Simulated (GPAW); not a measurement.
# TbCu (Pm-3m) in GPAW: single point with PBE

Aim: the single point of TbCu with PBE.

Program: GPAW 26.7.0. These are calculated values, not measurements. Logs are shortened: lines on timing, memory, paths and dates and some standing lists are left out, and cuts for length are marked. The log counts tension as positive stress, the text compression.

### 1 Starting point

The structure is cubic, space group Pm-3m (No. 221). Conventional cell: a = 3.456 Å, b = 3.456 Å, c = 3.456 Å, α = 90.00°, β = 90.00°, γ = 90.00°. Tb (site symmetry m-3m) has 8 Cu at 2.99 Å as nearest neighbours. Cu (site symmetry m-3m) has 8 Tb at 2.99 Å as nearest neighbours.

The cell comes from a database or a generator and needn't be the stable form of this composition.

### 2 Single point, PBE, collinear spin, ferromagnetic start

File run.py:

```python
from ase import Atoms
from ase.dft.bandgap import bandgap
from ase.io import write
from ase.units import GPa
from gpaw import GPAW, PW

atoms = Atoms(['Tb', 'Cu'],
              cell=[[3.45550647, 0.0, 0.0],
                    [0.0, 3.45550647, 0.0],
                    [0.0, 0.0, 3.45550647]],
              scaled_positions=[[0.5, 0.5, 0.5],
                                [0.0, 0.0, 0.0]],
              pbc=True)
atoms.set_initial_magnetic_moments([7.5, 2.1])

calc = GPAW(mode=PW(800),
            xc='PBE',
            kpts={'size': (8, 8, 8), 'gamma': True},
            occupations={'name': 'fermi-dirac', 'width': 0.05},
            nbands=31,
            convergence={'density': 1e-05, 'energy': 1e-05},
            maxiter=150,
            txt='gpaw.txt')
atoms.calc = calc
energy = atoms.get_potential_energy()
forces = atoms.get_forces()
stress = atoms.get_stress()
calc.write('gs.gpw')
write('result.traj', atoms)
print(f'Energy: {energy:.6f} eV')
print('Forces (eV/A):')
print(forces.round(4))
print('Stress (GPa):', (stress / GPa).round(3))
print('Moments:', calc.get_magnetic_moments().round(3))
print('Fermi level:', round(calc.get_fermi_level(), 4), 'eV')
print(f'Gap: {bandgap(calc)[0]:.4f} eV, direct: {bandgap(calc, direct=True)[0]:.4f} eV')
```

Potentials or basis: GPAW PAW data sets (gpaw-data 1.2.1), pw.

Command:

```console
$ OMP_NUM_THREADS=1 python run.py
```

gpaw.txt:

```text
__  _  _
 | _ |_)|_||  |
 |__||  | ||/\| - 26.7.0

Input parameters:
  mode=PW(ecut=800.0),
  convergence={'density': 1e-05, 'energy': 1e-05},
  kpts=MonkhorstPack(size=(8, 8, 8), gamma=True),
  maxiter=150,
  nbands=31,
  occupations=Occupations(name='fermi-dirac', width=0.05),
  xc=XC(name='PBE')

Diagonalizing LCAO Hamiltonian
Converting LCAO to pw mode
   .-------.
  /|       |
 * |       |
 | |  Tb   |
 | .-------.
 |/       /
 Cu------*

Atoms  # Å, Bohr magnetons
|   | symbol |        x |        y |        z |    initial magnetic moments |
|---|--------|----------|----------|----------|-----------------------------|
| 0 |     Tb | 1.727753 | 1.727753 | 1.727753 | ( 0.0000,  0.0000,  7.5000) |
| 1 |     Cu | 0.000000 | 0.000000 | 0.000000 | ( 0.0000,  0.0000,  2.1000) |

Unit cell  # Å
| periodic |        x |        y |        z |  lengths |    angles |
|----------|----------|----------|----------|----------|-----------|
|      yes | 3.455506 | 0.000000 | 0.000000 | 3.455506 | 90.000000 |
|      yes | 0.000000 | 3.455506 | 0.000000 | 3.455506 | 90.000000 |
|      yes | 0.000000 | 0.000000 | 3.455506 | 3.455506 | 90.000000 |

Number of symmetries: 48
Symmetry operations  # r_c * U_cc + t_c -> r_c
|    | kind |            matrix            |
|----|------|------------------------------|
|  0 |  E   |  1, 0, 0,  0, 1, 0,  0, 0, 1 |
|  1 |  σ   |  1, 0, 0,  0, 1, 0,  0, 0,-1 |
|  2 |  σ   |  1, 0, 0,  0, 0, 1,  0, 1, 0 |
|  3 |  C4  |  1, 0, 0,  0, 0, 1,  0,-1, 0 |
|  4 |  C4  |  1, 0, 0,  0, 0,-1,  0, 1, 0 |
|  5 |  σ   |  1, 0, 0,  0, 0,-1,  0,-1, 0 |
|  6 |  σ   |  1, 0, 0,  0,-1, 0,  0, 0, 1 |
|  7 |  C2  |  1, 0, 0,  0,-1, 0,  0, 0,-1 |
|  8 |  σ   |  0, 1, 0,  1, 0, 0,  0, 0, 1 |
|  9 |  C2  |  0, 1, 0,  1, 0, 0,  0, 0,-1 |
| 10 |  C3  |  0, 1, 0,  0, 0, 1,  1, 0, 0 |
| 11 |  S6  |  0, 1, 0,  0, 0, 1, -1, 0, 0 |
| 12 |  S6  |  0, 1, 0,  0, 0,-1,  1, 0, 0 |
| 13 |  C3  |  0, 1, 0,  0, 0,-1, -1, 0, 0 |
| 14 |  C4  |  0, 1, 0, -1, 0, 0,  0, 0, 1 |
| 15 |  S4  |  0, 1, 0, -1, 0, 0,  0, 0,-1 |
| 16 |  C3  |  0, 0, 1,  1, 0, 0,  0, 1, 0 |
| 17 |  S6  |  0, 0, 1,  1, 0, 0,  0,-1, 0 |
| 18 |  σ   |  0, 0, 1,  0, 1, 0,  1, 0, 0 |
| 19 |  C4  |  0, 0, 1,  0, 1, 0, -1, 0, 0 |
| 20 |  C2  |  0, 0, 1,  0,-1, 0,  1, 0, 0 |
| 21 |  S4  |  0, 0, 1,  0,-1, 0, -1, 0, 0 |
| 22 |  S6  |  0, 0, 1, -1, 0, 0,  0, 1, 0 |
| 23 |  C3  |  0, 0, 1, -1, 0, 0,  0,-1, 0 |
| 24 |  S6  |  0, 0,-1,  1, 0, 0,  0, 1, 0 |
| 25 |  C3  |  0, 0,-1,  1, 0, 0,  0,-1, 0 |
| 26 |  C4  |  0, 0,-1,  0, 1, 0,  1, 0, 0 |
| 27 |  σ   |  0, 0,-1,  0, 1, 0, -1, 0, 0 |
| 28 |  S4  |  0, 0,-1,  0,-1, 0,  1, 0, 0 |
| 29 |  C2  |  0, 0,-1,  0,-1, 0, -1, 0, 0 |
| 30 |  C3  |  0, 0,-1, -1, 0, 0,  0, 1, 0 |
| 31 |  S6  |  0, 0,-1, -1, 0, 0,  0,-1, 0 |
| 32 |  C4  |  0,-1, 0,  1, 0, 0,  0, 0, 1 |
| 33 |  S4  |  0,-1, 0,  1, 0, 0,  0, 0,-1 |
| 34 |  S6  |  0,-1, 0,  0, 0, 1,  1, 0, 0 |
| 35 |  C3  |  0,-1, 0,  0, 0, 1, -1, 0, 0 |
| 36 |  C3  |  0,-1, 0,  0, 0,-1,  1, 0, 0 |
| 37 |  S6  |  0,-1, 0,  0, 0,-1, -1, 0, 0 |
| 38 |  σ   |  0,-1, 0, -1, 0, 0,  0, 0, 1 |
| 39 |  C2  |  0,-1, 0, -1, 0, 0,  0, 0,-1 |
| 40 |  σ   | -1, 0, 0,  0, 1, 0,  0, 0, 1 |
| 41 |  C2  | -1, 0, 0,  0, 1, 0,  0, 0,-1 |
| 42 |  C2  | -1, 0, 0,  0, 0, 1,  0, 1, 0 |
| 43 |  S4  | -1, 0, 0,  0, 0, 1,  0,-1, 0 |
| 44 |  S4  | -1, 0, 0,  0, 0,-1,  0, 1, 0 |
| 45 |  C2  | -1, 0, 0,  0, 0,-1,  0,-1, 0 |
| 46 |  C2  | -1, 0, 0,  0,-1, 0,  0, 0, 1 |
| 47 |  i   | -1, 0, 0,  0,-1, 0,  0, 0,-1 |

BZ-sampling:
  Number of BZ points: 512
  Number of IBZ points: 35

  Monkhorst-Pack size: [8, 8, 8]
  Monkhorst-Pack shift: [0.0625, 0.0625, 0.0625]

K-points  # in reciprocal-cell coordinates
|     |                                coordinates |     weight |
|-----|--------------------------------------------|------------|
|   0 | (  0.00000000,   0.00000000,   0.00000000) | 0.00195312 |
|   1 | (  0.12500000,   0.00000000,   0.00000000) | 0.01171875 |
|   2 | (  0.12500000,   0.12500000,   0.00000000) | 0.02343750 |
|   3 | (  0.12500000,   0.12500000,   0.12500000) | 0.01562500 |
|   4 | (  0.25000000,   0.00000000,   0.00000000) | 0.01171875 |
|   5 | (  0.25000000,   0.12500000,   0.00000000) | 0.04687500 |
|   6 | (  0.25000000,   0.12500000,   0.12500000) | 0.04687500 |
|   7 | (  0.25000000,   0.25000000,   0.00000000) | 0.02343750 |
|   8 | (  0.25000000,   0.25000000,   0.12500000) | 0.04687500 |
|   9 | (  0.25000000,   0.25000000,   0.25000000) | 0.01562500 |
| ... |                                            |            |
|  34 | (  0.50000000,   0.50000000,   0.50000000) | 0.00195312 |

Plane wave coefficients: 2176
Cutoff: 800.0 eV

Spin-components: 2 (collinear spins)
Bands:           31
Projectors:      14
Spin-degeneracy: 1
Datatype:        complex128

Parallelization:
  kpt:    1
  domain: 1
  band:   1

Density:
  Valence electrons: 30.0
  Components: 2
  Grid points: [24 24 24]
  Charge: 0.0  # |e|

Potential:
  Grid points: [24 24 24]

species:
  Tb:
    name:    Terbium
    Z:       65.0
    valence: 19
    core:    46
    charge:  0.0  # [|e|]
    compensation charges:
      type: gauss
      rc: 0.35  # [Å]
      lmax: 2
    cutoffs:
      filter: 1.17  # [Å]
      core: 1.82  # [Å]
    projectors
    | kind |    occ | energy [eV] | rcut [Å] |
    |------|--------|-------------|----------|
    |   5s |  2.000 |     -47.485 |    1.164 |
    |   6s |  2.000 |      -3.705 |    1.164 |
    |   5p |  6.000 |     -24.831 |    1.164 |
    |   6p |  0.000 |      -1.172 |    1.164 |
    |   5d |  0.000 |      -1.301 |    1.164 |
    |   4f |  9.000 |      -3.024 |    1.164 |
    |    d |        |      25.911 |    1.164 |
    |    f |        |      24.187 |    1.164 |

    Using partial waves for Tb as LCAO basis

  Cu:
    name:    Copper
    Z:       29.0
    valence: 11
    core:    18
    charge:  0.0  # [|e|]
    compensation charges:
      type: gauss
      rc: 0.33  # [Å]
      lmax: 2
    cutoffs:
      filter: 2.06  # [Å]
      core: 2.43  # [Å]
    projectors
    | kind |    occ | energy [eV] | rcut [Å] |
    |------|--------|-------------|----------|
    |   4s |  1.000 |      -4.609 |    1.164 |
    |   4p |  0.000 |      -0.698 |    1.164 |
    |   3d | 10.000 |      -5.039 |    1.058 |
    |    s |        |      22.603 |    1.164 |
    |    p |        |      26.513 |    1.164 |
    |    d |        |      22.172 |    1.058 |

    Using partial waves for Cu as LCAO basis

Reference energy: -363636.698458  # eV

eigensolver:
  PPCG
  Converge bands: occupied
  niter=2

density mixing:
  MSR1-Mixer
  Pratt-step length: 0.05
  Maximum mixing coefficient: 0.75
  Old densities: 10
  SVD Regularization: 0.005
  Good broyden scale: 1.0
  Trust region scale: 1.0
  Backstep threshold: 4.0
  History deletion threshold: 6.0
  Fourier metric: weight=20.0, sigma=0.015

occupation numbers:
  Fermi-Dirac:
    width: 0.0500  # eV

poisson solver:
  ecut: 6400.0  # eV

xc functional:
  name: PBE with 2 nearest neighbor stencil

convergence criteria:
- Maximum integral of absolute [dens]ity change: 1e-05 electrons / valence electron
- Maximum [total energy] change in last 3 cyles: 1e-05 eV / valence electron
- Maximum integral of absolute [eigenst]ate change: 4e-08 eV^2 / valence electron
maximum number of iterations: 150

SCF iterations
|iter     | |      energy | eigst |  dens |  magmom |
|---------|-|-------------|-------|-------|---------|
|iter:   1| |  -79.112288 | +0.39 |       |  +9.1283|
|iter:   2| |  -27.572676 | -0.80 | -0.13 |  +8.8078|
|iter:   3| |  -14.243448 | -0.33 | -0.28 |  +7.9173|
|iter:   4| |  -11.503406 | -1.47 | -0.71 |  +8.0231|
|iter:   5| |  -11.374547 | -2.41 | -0.97 |  +7.8605|
|iter:   6| |  -12.375789 | -1.40 | -1.02 |  +7.0268|
|iter:   7| |  -11.478641 | -1.87 | -0.84 |  +6.9604|
|iter:   8| |  -11.570112 | -2.82 | -1.32 |  +6.2717|
|iter:   9| |  -11.577925 | -4.61 | -1.84 |  +6.1812|
|iter:  10| |  -11.590873 | -3.67 | -1.86 |  +5.8984|
|iter:  11| |  -11.590373 | -5.11 | -2.32 |  +5.8537|
|iter:  12| |  -11.589900 | -5.27 | -2.61 |  +5.8802|
|iter:  13| |  -11.589667 | -5.75 | -3.05 |  +5.8692|
|iter:  14| |  -11.589710c| -7.24 | -3.32 |  +5.8730|
|iter:  15| |  -11.589752c| -7.41c| -3.60 |  +5.8719|
|iter:  16| |  -11.589770c| -8.00c| -4.00 |  +5.8717|
|iter:  17| |  -11.589773c| -7.60c| -4.54 |  +5.8720|
|iter:  18| |  -11.589774c| -7.70c| -5.00c|  +5.8721|

Converged in 18 steps
Energy contributions relative to reference atoms: (reference = -363636.698458)

Energy contributions:
  Kinetic:         -73.607200
  Coulomb:          64.074648
  Zero:              1.656952
  External:          0.000000
  Xc:               -3.662232
  Entropy:          -0.103884
  Spinorbit:         0.000000
  ----------------------------
  Free energy:     -11.641716
  Extrapolated:    -11.589774

dipole moment: (-7.601869, -7.601869, -7.601869)  # |e|*Ang

Total magnetic moment: (0.000000, 0.000000, 5.872149)

Local magnetic moments
|        x |        y |         z |
|----------|----------|-----------|
| 0.000000 | 0.000000 |  5.746672 |  # Tb   0
| 0.000000 | 0.000000 | -0.007460 |  # Cu   1

Fermi level: 9.185
Eigenvalues  # (at kpt = [0.000, 0.000, 0.000])
| band index |      eig [eV] | occ [0-1] |      eig [eV] | occ [0-1] |
|------------|---------------|-----------|---------------|-----------|
|          0 |       -36.982 |     1.000 |       -34.406 |     1.000 |
|        ... |               |           |               |           |
|          6 |         4.918 |     1.000 |         5.532 |     1.000 |
|          7 |         4.918 |     1.000 |         6.258 |     1.000 |
|          8 |         4.936 |     1.000 |         6.258 |     1.000 |
|          9 |         4.953 |     1.000 |         6.258 |     1.000 |
|         10 |         4.953 |     1.000 |         9.260 |     0.182 |
|         11 |         4.953 |     1.000 |         9.260 |     0.182 |
|         12 |         5.483 |     1.000 |         9.260 |     0.182 |
|         13 |         5.483 |     1.000 |         9.275 |     0.141 |
|         14 |         6.248 |     1.000 |         9.275 |     0.141 |
|         15 |         6.248 |     1.000 |         9.275 |     0.141 |
|         16 |         6.248 |     1.000 |         9.387 |     0.017 |
|         17 |         9.607 |     0.000 |        10.097 |     0.000 |
|         18 |         9.607 |     0.000 |        10.097 |     0.000 |
|         19 |        14.466 |     0.000 |        15.329 |     0.000 |
|         20 |        14.466 |     0.000 |        15.329 |     0.000 |
|        ... |               |           |               |           |
|         30 |        24.770 |     0.000 |        25.125 |     0.000 |

No gap
No difference between direct/indirect transitions

Forces  # eV/Ang
|       x |       y |       z |
|---------|---------|---------|
| 0.00000 | 0.00000 | 0.00000 |  # Tb   0
| 0.00000 | 0.00000 | 0.00000 |  # Cu   1

Stress tensor  # eV/Ang^3
|         x |         y |         z |
|-----------|-----------|-----------|
| -0.012834 | -0.000000 |  0.000000 |
| -0.000000 | -0.012834 |  0.000000 |
|  0.000000 |  0.000000 | -0.012834 |

# Writing to gs.gpw (mode='')
```

Run time: 3.2 min. Hardware: 1 thread of Intel Xeon Platinum 8175M at 2.50GHz (Skylake/Cascade Lake), shared host; peak memory 0.27 GiB.

What came out:

| Property | Result |
| --- | --- |
| Free energy | -11.6417 eV |
| Pressure | 2.1 GPa |
| Band gap on the k mesh | none (metal or under the smearing width) |
| Net moment | 5.87 μB per cell |
| Site moments | Tb +5.75; Cu -0.01 μB |

Levels at points of the mesh, in eV from the Fermi level:
Spin up:
| k point | band 14 | band 15 | band 16 | band 17 | band 18 | band 19 | band 20 | band 21 | band 22 | band 23 |
| --- | --- | --- | --- | --- | --- | --- | --- | --- | --- | --- |
| (0.00, 0.00, 0.00) | -3.70 | -2.94 | -2.94 | -2.94 | 0.42 | 0.42 | 5.28 | 5.28 | 5.28 | 6.45 |
| (0.50, 0.00, 0.00) | -3.15 | -2.91 | -2.91 | -2.78 | -1.98 | 0.29 | 1.84 | 1.84 | 5.28 | 6.90 |
| (0.50, 0.50, 0.00) | -3.22 | -3.22 | -2.65 | -2.14 | 0.85 | 0.98 | 0.98 | 3.65 | 3.65 | 6.84 |
| (0.50, 0.50, 0.50) | -3.13 | -2.64 | -2.64 | -1.80 | -1.80 | -1.80 | 1.84 | 7.04 | 7.04 | 7.07 |
Spin down:
| k point | band 10 | band 11 | band 12 | band 13 | band 14 | band 15 |
| --- | --- | --- | --- | --- | --- | --- |
| (0.00, 0.00, 0.00) | -2.93 | 0.08 | 0.08 | 0.08 | 0.09 | 0.09 |
| (0.50, 0.00, 0.00) | -2.89 | -2.00 | 0.08 | 0.09 | 0.15 | 0.15 |
| (0.50, 0.50, 0.00) | -2.08 | -0.14 | -0.14 | 0.08 | 0.09 | 0.09 |
| (0.50, 0.50, 0.50) | -1.53 | -1.53 | -1.53 | -0.45 | 0.08 | 0.08 |

Caveat: with these Cu and Au data sets, volumes or pressures lay over 1.5 % or 2 GPa off other programs in two to four cells of ten; one-centre terms of the f shell are cut off; the magnetic or orbital state may not be the lowest; spin-orbit coupling is left out, which moves the levels of the heavy elements; without U or exact exchange the f levels are misplaced, which can close gaps and shift moments and volumes. The state reached can hang on the start; a lower one may exist.
